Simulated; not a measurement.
AgI under changes of volume

One of the cells (33.902 Å³/atom); the others are scaled copies at fixed shape and fractional positions:

```xyz
2
Lattice="0.0000 3.2365 3.2365 3.2365 0.0000 3.2365 3.2365 3.2365 0.0000" Properties=species:S:1:pos:R:3 pbc="T T T"
I     4.8548    4.8548    4.8548
Ag    0.0000    0.0000    0.0000
```

Measurements of this composition are mostly on another form, of space group No. 229.

```yaml
Program: an electronic-structure code
Functional: LDA
Potentials_or_basis: all-electron LAPW, scalar-relativistic
Cutoff: 251 eV (chosen from the basis error)
Basis_error_allowed: 0.001 eV/atom
k_mesh: 7 × 7 × 7
Occupations: fermi-dirac, width 0.05 eV
Spin: no spin polarisation
```

```tsv
volume (Å³/atom)	energy over the lowest point (meV/atom)	pressure (GPa)
31.868	0.00	0.2
32.546	1.14	-0.7
33.224	5.64	-1.4
33.902	?	?
34.580	22.99	-2.6
35.258	35.15	-3.1
35.936	49.24	-3.5
```

What does the run at 33.902 Å³/atom give?

Energy over the lowest point 13.04 meV/atom; pressure -2.1 GPa.

Worked out: A Birch-Murnaghan fit of order 3 (a polynomial in V^(-2/3)) to the other rows has its minimum at 31.99 Å³/atom with B0 = V·E''(V) = 42 GPa and B' = 5.4. It gives 13.04 meV/atom at 33.902 Å³/atom, against the run's 13.04, and -dE/dV = -2.1 GPa, against -2.1.

Energies are extrapolated to zero smearing.

Run times: 7 timed runs behind this (LDA single point; inputs of 2 atoms) needed 11 to 16 s of wall time each (median 11 s), on one thread of Intel Xeon at 2.7 GHz. Launch command: `dft run input.yaml --threads 1 --pin off --max-ram 3072MiB --backend cpu --events-out ev --progress --plain --runs-dir out`. The hosts were shared with other jobs. The program was a development build.
